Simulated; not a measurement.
ZrPbO$_{3}$ (Amm2), random displacements

Computed with DFT PBEsol, scalar-relativistic, plane waves, PAW. The runs took a 420 eV cutoff, a Γ-centred 6×6×6 mesh and Gaussian smearing (0.05 eV). Spin–orbit coupling is left out, which matters for the heavy elements here. No spin polarisation. Energies are free energies at this smearing, counted from the undisturbed cell; pressure is positive in compression.

Zero of the scan (relaxed at this level; it needn't be the usual structure):

```
Zr Pb O
1.0
     4.11598    0.00000    0.00000
     0.00000    2.93047    2.99744
     0.00000   -2.93047    2.99744
Zr Pb O
1 1 3
Direct
  0.50000 0.49226 0.49226
  0.00000 0.04978 0.04978
  0.50000 0.43817 0.97068
  0.50000 0.97068 0.43817
  0.00000 0.44211 0.44211
```

The atoms are displaced (Å, in the unstrained cell):

```csv
atom,ux,uy,uz
Zr1,0.075,-0.014,-0.073
Pb2,-0.030,0.004,-0.092
O3,-0.092,0.013,0.108
O4,0.238,0.023,0.051
O5,-0.192,-0.027,0.007
```

Strain (Voigt, engineering shear): (-0.0290, -0.0479, -0.0062, 0.0283, 0.0082, 0.0351).

(1) What are the energy change, the stress and the forces?

## Answers

(1) ΔE = 270.8 meV/atom; stress (xx, yy, zz, yz, xz, xy; compression positive) (35.34, 19.36, 13.30, -3.02, -1.94, -1.45) GPa; gap on the mesh 2.40 eV.
```
atom Fx (eV/Å) Fy Fz
 Zr1      -6.07   0.20   2.18
 Pb2       0.07  -0.10  -0.14
  O3      -0.63   0.92  -0.98
  O4      -1.02  -1.03  -0.67
  O5       7.65   0.01  -0.39
```

Cost: 1 run of about 0.27 core-minutes, on Arm Neoverse V2 (shared hosts).